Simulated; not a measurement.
Runs of the program on MoS2. The structure is trigonal, space group R3m (No. 160). The conventional cell has a = 3.160 Å, b = 3.160 Å, c = 18.450 Å, α = 90.00°, β = 90.00°, γ = 120.00°. Mo (site symmetry 3m) has 6 S at 2.39 Å as nearest neighbours. S (site symmetry 3m) has 3 Mo at 2.39 Å as nearest neighbours. Around S (site symmetry 3m) lie 3 Mo at 2.39 Å. Measurements of this composition are mostly on another form, of space group No. 194.

```tsv
level	gap on the mesh (eV)	pressure (GPa)	largest force (eV/Å)
LDA	0.88	(a)	0.09
PBEsol	0.91	0.4	0.26
r2SCAN	1.06	4.2	(b)
PBE	0.96	5.4	0.52
```

Alike in all rows: task band structure; potentials or basis all-electron LAPW, scalar-relativistic; no spin polarisation; cell as given; k mesh 10 × 10 × 10; cutoff (eV) 246; smearing fermi-dirac 0.05 eV; basis error allowed 0.002 eV/atom.

Problem. Estimate the missing entries.

Solution. (a) -2.4; (b) 0.36.

A k mesh can miss the band edges, and the runs leave out spin-orbit coupling on Mo.

Timing: 4 timed runs behind this (inputs of 3 atoms) needed 52 to 65 s of wall time each, on 2 threads of Intel Xeon at 2.7 GHz. Of these: PBEsol band structure, 52 s; PBE band structure, 65 s. This isn't a like-for-like benchmark. The hosts were shared with other jobs. The program was a development build.
